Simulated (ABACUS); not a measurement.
# PtRh under changes of volume

One of the cells (14.557 Å³/atom); the others are scaled copies at fixed shape and fractional positions:

```
Pt Rh
1.0
     1.37026    0.79112    4.47624
    -1.37026    0.79112    4.47624
     0.00000   -1.58224    4.47624
Pt Rh
1 1
Direct
  0.00000 0.00000 0.00000
  0.50000 0.50000 0.50000
```

The cell comes from a database or a generator and needn't be the stable form of this composition.

| Quantity | Value |
| --- | --- |
| Program | ABACUS 3.10.1 |
| Functional | PBE |
| Potentials or basis | PseudoDojo NC SR 0.4.1 PBE standard |
| Cutoff | 1211 eV |
| Density cutoff | 4844 eV |
| Basis | plane waves |
| k mesh | 11 × 11 × 11 |
| Occupations | fermi-dirac, width 0.05 eV |
| Spin | no spin polarisation |

```tsv
volume (Å³/atom)	energy over the lowest point (meV/atom)	pressure (GPa)
13.684	83.79	25.5
13.975	?	?
14.266	18.78	11.1
14.557	4.30	5.2
14.848	0.00	-0.1
15.140	4.69	-4.8
15.431	17.33	-8.9
```

What does the run at 13.975 Å³/atom give?

Energy over the lowest point 44.77 meV/atom; pressure 17.8 GPa.

Worked out: A Birch-Murnaghan fit of order 3 (a polynomial in V^(-2/3)) to the other rows has its minimum at 14.84 Å³/atom with B0 = V·E''(V) = 253 GPa and B' = 5.3 at fixed shape and positions, which overstates the stiffness. It gives 44.77 meV/atom at 13.975 Å³/atom, against the run's 44.77, and -dE/dV = 17.7 GPa, against 17.8.

Energies are extrapolated to zero smearing.

Timing: 7 timed runs behind this (PBE equation of state; inputs of 2 atoms) took 2.8 to 3.9 min of wall time each (median 3 min), on 4 MPI ranks of Intel Xeon Platinum 8259CL (Skylake/Cascade Lake). Launch command: `OMP_NUM_THREADS=1 mpirun -np 4 abacus > log`. The hosts were shared with other jobs.
